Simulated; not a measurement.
## Polymorphs and borrowed structures of BaMg2Sb2

BaMg2Sb2 was placed in 6 structures, taken from a database of computed structures, borrowed from other compounds or built from prototypes, and relaxed with PBEsol and then r2SCAN+rVV10 in a PAW code, symmetry kept. Energies are static, from a final single point; gaps are the least over its mesh and special points. Computed values for non-magnetic cells; some structures come from databases, others from prototypes and may be hypothetical.

| start | ends in | volume (Å³/atom) | energy, r2SCAN+rVV10 (meV/atom) | gap, r2SCAN+rVV10 (eV) | shaken (PBEsol) |
| --- | --- | --- | --- | --- | --- |
| CaGa2As2 type (No. 166) | R-3m | 36.54 | 282 | 0.97 | falls 269 meV |
| database cell P-3m1 (5 atoms) | P-3m1 | 32.15 | 0 | 1.16 | returns (10 atoms) |
| CaAl2Si2 type | P-3m1 | 32.15 | 0 | 1.16 | returns (10 atoms) |
| CaGa2P2 type (No. 194) | P6_3/mmc | 38.24 | 292 | 1.05 | not tested |
| CaBe2N2 type (No. 140) | I4/mcm | 31.03 | 281 | 0.03 | not tested |
| BaCu2S2 type (No. 139) | I4/mmm | 30.48 | 37 | 0.69 | returns (10 atoms) |

Energies count from the lowest cell; the last column tells what a randomly displaced small cell does when relaxed without symmetry, which tests only the distortions that fit it.

Of the symmetric cells the lowest is the one started from CaAl2Si2 type, which ends in P-3m1 (No. 164), 37 meV an atom below the next (BaCu2S2 type (No. 139)). With PBEsol some shaken cells land within 15 meV an atom of the lowest symmetric one. Other structures, not tried here, could lie lower.

The start from database cell P-3m1 (5 atoms) relaxes into the same structure as CaAl2Si2 type. The falls are PBEsol's, in meV an atom on the shaken cell's own mesh; a cell that falls isn't a minimum, and its place in the table may change once it distorts.

The cells in order of energy (the first three):
- CaAl2Si2 type: P-3m1, 32.15 Å³ an atom. Ba is surrounded by 6 Sb at 3.52 Å; Mg is surrounded by 4 Sb at 2.89 Å; Sb is surrounded by 4 Mg at 2.89 Å and 3 Ba at 3.52 Å.
- BaCu2S2 type (No. 139): I4/mmm, 30.48 Å³ an atom. Ba is surrounded by 8 Sb at 3.75 Å; Mg is surrounded by 4 Sb at 2.87 Å; Sb is surrounded by 4 Mg at 2.87 Å and 4 Ba at 3.75 Å.
- CaBe2N2 type (No. 140): I4/mcm, 31.03 Å³ an atom. Ba is surrounded by 2 Ba at 3.72 Å and 8 Sb at 3.86 Å; Mg is surrounded by 3 Sb at 2.67–2.72 Å; Sb is surrounded by 3 Mg at 2.67–2.72 Å and 4 Ba at 3.86 Å.

The lowest symmetric cell:
```yaml
crystal:
  lattice:
    - [4.77260, 0.00000, 0.00000]
    - [-2.38630, 4.13319, 0.00000]
    - [0.00000, 0.00000, 8.14910]
  atoms:
    - { symbol: Ba, position: [0.00000, 0.00000, 0.00000] }
    - { symbol: Mg, position: [0.33333, 0.66667, 0.62343] }
    - { symbol: Mg, position: [0.66667, 0.33333, 0.37657] }
    - { symbol: Sb, position: [0.33333, 0.66667, 0.26836] }
    - { symbol: Sb, position: [0.66667, 0.33333, 0.73164] }
```

Spin-orbit coupling is left out, which matters wherever the heavy atoms make up the band edges.

Wall time of the runs with 5 to 10 atoms in the input: r2SCAN+rVV10 single point (6 runs), 26 to 68 s each; PBEsol relaxation (10 runs), 14 s to 10 min each; r2SCAN+rVV10 relaxation (6 runs), 42 s to 3.4 min each. They ran on 2 to 4 threads of various AMD EPYC and Arm Neoverse processors. Launch command of the longest: `dft run input.yaml --threads 2 --pin off --max-ram 2211MiB --backend cpu --events-out ev --progress --plain --runs-dir out`. Each time covers all that its run computed. The hosts were shared with other jobs. The program was a development build.
